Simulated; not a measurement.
# Ba on a Zn site in ZnO

Level of theory: PBE, no spin polarisation, scalar-relativistic; plane waves to 420 eV (PAW set soft_2), k-mesh 2×2×2 shifted by half a step.

The relaxed host crystal (Kohn–Sham gap 0.74 eV):

```yaml
crystal:
  lattice:
    - [3.27939, 0.00000, 0.00000]
    - [-1.63969, 2.84003, 0.00000]
    - [0.00000, 0.00000, 5.29318]
  atoms:
    - { symbol: Zn, position: [0.66667, 0.33333, 0.50060] }
    - { symbol: Zn, position: [0.33333, 0.66667, 0.00060] }
    - { symbol: O, position: [0.66667, 0.33333, 0.87971] }
    - { symbol: O, position: [0.33333, 0.66667, 0.37971] }
```

Supercell of 36 atoms, rows of the matrix [[-1,-2,-1],[-1,1,-1],[2,1,-1]] times the cell vectors; Ba on a Zn site at (0.667, 0.333, 0.501) in fractions of the cell above. Atoms are relaxed at the host's cell.

Distances from the Ba atom (Å), by shell of the perfect crystal:

| shell | perfect crystal | relaxed, charge 0 |
| --- | --- | --- |
| 4 O | 2.00 | 2.43 (2.42 to 2.45) |
| 12 Zn | 3.27 (3.25 to 3.28) | 3.35 (3.32 to 3.42) |
| 1 O | 3.29 | 3.33 |

```json
{"charge": "0", "gap of the cell on the mesh (eV)": "2.07", "carriers": "none in the bands"}
```

On this mesh the host's own supercell has a gap of 1.98 eV.

Formation energy of the neutral defect: -0.75 eV, taking atoms from and to the elements' standard states (no corrections for gases), so it belongs to those chemical potentials alone.

A negative value doesn't mean that the atoms enter by themselves: with the elements as reservoirs, compounds of them would form first.

Caveats: semilocal functionals make gaps too small, which shifts levels too; small supercell, so energies and levels can be off by tenths of an eV; the atoms kept the symmetry of the start, so a distorted state could lie lower.

Time and hardware: 4 of the runs behind this (inputs of 4 to 36 atoms) took 1.8 to 46 s of wall time each, on 8 threads of Arm Neoverse V1. For example: PBE single point (36 atoms), 5 s; PBE cell relaxation (4 atoms), 7 s; PBE relaxation (36 atoms), 46 s. Launch command: `dft run input.yaml --threads 8 --pin off --max-ram 16384MiB --backend cpu --events-out ev --progress --plain --runs-dir out`. This isn't a like-for-like benchmark. The machines were shared with other jobs. The program was a development build.
